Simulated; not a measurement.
## A run on Cu2O with arsenic replacing O

```yaml
crystal:
  lattice:
    - [-4.26, 4.26, 4.26]
    - [4.26, -4.26, 4.26]
    - [4.26, 4.26, -4.26]
  atoms:
    - { symbol: Cu, position: [0.395991067, 0.395991067, 0.395991067] }
    - { symbol: Cu, position: [0.7032993669, 0.7032993669, 0.2365506245] }
    - { symbol: Cu, position: [0.7032993669, 0.2365506245, 0.7032993669] }
    - { symbol: Cu, position: [0.2365506245, 0.7032993669, 0.7032993669] }
    - { symbol: Cu, position: [0.811204569, 0.5478242488, 0.5478242488] }
    - { symbol: Cu, position: [0.2024067309, -0.0434113648, 0.4606066261] }
    - { symbol: Cu, position: [0.2024067309, 0.4606066261, -0.0434113648] }
    - { symbol: Cu, position: [0.7565851913, 0.0216006843, 0.0216006843] }
    - { symbol: Cu, position: [0.5478242488, 0.5478242488, 0.811204569] }
    - { symbol: Cu, position: [0.0216006843, 0.0216006843, 0.7565851913] }
    - { symbol: Cu, position: [-0.0434113648, 0.4606066261, 0.2024067309] }
    - { symbol: Cu, position: [0.4606066261, -0.0434113648, 0.2024067309] }
    - { symbol: Cu, position: [0.5478242488, 0.811204569, 0.5478242488] }
    - { symbol: Cu, position: [-0.0434113648, 0.2024067309, 0.4606066261] }
    - { symbol: Cu, position: [0.0216006843, 0.7565851913, 0.0216006843] }
    - { symbol: Cu, position: [0.4606066261, 0.2024067309, -0.0434113648] }
    - { symbol: As, position: [0.1017244407, 0.1017244407, 0.1017244407], spin: 1.0 }
    - { symbol: O, position: [0.4579641389, 0.4579641389, -0.0171939679] }
    - { symbol: O, position: [0.4579641389, -0.0171939679, 0.4579641389] }
    - { symbol: O, position: [-0.0171939679, 0.4579641389, 0.4579641389] }
    - { symbol: O, position: [0.6491082992, 0.6491082992, 0.6491082992] }
    - { symbol: O, position: [-0.0437165064, -0.0437165064, 0.4691453146] }
    - { symbol: O, position: [-0.0437165064, 0.4691453146, -0.0437165064] }
    - { symbol: O, position: [0.4691453146, -0.0437165064, -0.0437165064] }
magnetization:
  spin_polarized: true
kpoints:
  mp_grid: { grid: [3, 3, 3] }
  KSPACING: 400
scf:
  occupations: { method: fermi_dirac, width: 0.01 }
  max_iter: 50
hamiltonian:
  xc: pbe
  pseudopotentials: { kind: paw }
output:
  forces: true
  stress: true
  populations: true
  efg:
    quadrupole_moments_barn: { Cu: -0.22, As: 0.311, O: -0.02558 }
    contact_densities: true
```

```sh
dft run input.yaml --threads 4 --pin off --max-ram 8192MiB --backend cpu --events-out ev --progress --plain --runs-dir out
```

(1) What happens when this input is run?

## Answers

(1) The program refused the input. The input holds a keyword of another program. The program says:

```
Error: YAML parse error: error: line 35 column 3: unknown field `KSPACING`, expected one of mp_grid, list, band_path, initial_grid, further_shifts
  --> <input>:35:3
   |
33 | kpoints:
34 |   mp_grid: { grid: [3, 3, 3] }
35 |   KSPACING: 400
   |   ^ unknown field `KSPACING`, expected one of mp_grid, list, band_path, initial_grid, further_shifts
36 | scf:
37 |   occupations: { method: fermi_dirac, width: 0.01 }
   |
```

Against a sound input the change was `kpoints.KSPACING`: not typed → 400; `scf.max_iter`: not typed → 50.

With the sound settings the run converges and gives V_zz (10²¹ V/m²) Cu1 -6.49 (η 0.00), Cu2 -5.84 (η 0.29), Cu5 -5.59 (η 0.17), Cu6 -5.35 (η 0.25), Cu8 -6.39 (η 0.25), As -9.86 (η 0.00), among others; a site carries the number of its first atom in the input. These hold for the positions as typed, which a relaxation reached. The defect repeats with the cell of 24 atoms, so it feels its images: sites between two images don't show the values beside a lone defect, and zeros or small values of η there can come from the images' arrangement. Cu carries a gradient in the pure host already, so the values there aren't the defect's effect alone. The centre was started off its lattice site, so that it could distort. The defect cell has no gap above 0.1 eV on its mesh, so the values can hang on the smearing and the k-mesh. Semilocal functionals underestimate gradients at Cu(I) with two or three neighbours, in Cu₂O by a fifth to nearly a half. The cell keeps the host's lattice, where the PBE pressure is 9 GPa. The start moments die out, and the run ends without spin.
